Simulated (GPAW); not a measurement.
Crystal: CuPd.

```xyz
2
Lattice="1.5173 -2.1970 0.0000 1.5173 2.1970 0.0000 0.0000 0.0000 4.1880" Properties=species:S:1:pos:R:3 pbc="T T T"
Pd    1.5173    0.0000    2.0940
Cu    0.0000    0.0000    0.0000
```

The cell comes from a database or a generator and needn't be the stable form of this composition.

Base run:

```yaml
Program: GPAW 26.7.0
Functional: LDA
Potentials_or_basis: the program's PAW data sets (release 1.2.1) made for this functional
Cutoff: 600 eV
Basis: pw
k_mesh: 9 × 9 × 5
Occupations: fermi-dirac, width 0.05 eV
Spin: no spin polarisation
```

Its results: pressure -13.6 GPa.

Task: The run is repeated on the same cell with these changes: functional from LDA to PBEsol; potentials or basis from the program's PAW data sets (release 1.2.1) made for this functional to PAW data sets generated in the run's folder for this functional. What comes out?

Result: Pressure -7.8 GPa.

Caveats: with these Cu and Au data sets, volumes or pressures lay over 1.5 % or 2 GPa off other programs in two to four cells of ten.

Wall-clock times with 2 atoms in the input: LDA band structure, 22 s; PBEsol band structure, 25 s. They ran on one thread of AMD EPYC 9R45 (Zen 5). This isn't a like-for-like benchmark. The hosts were shared, so the times are rough.
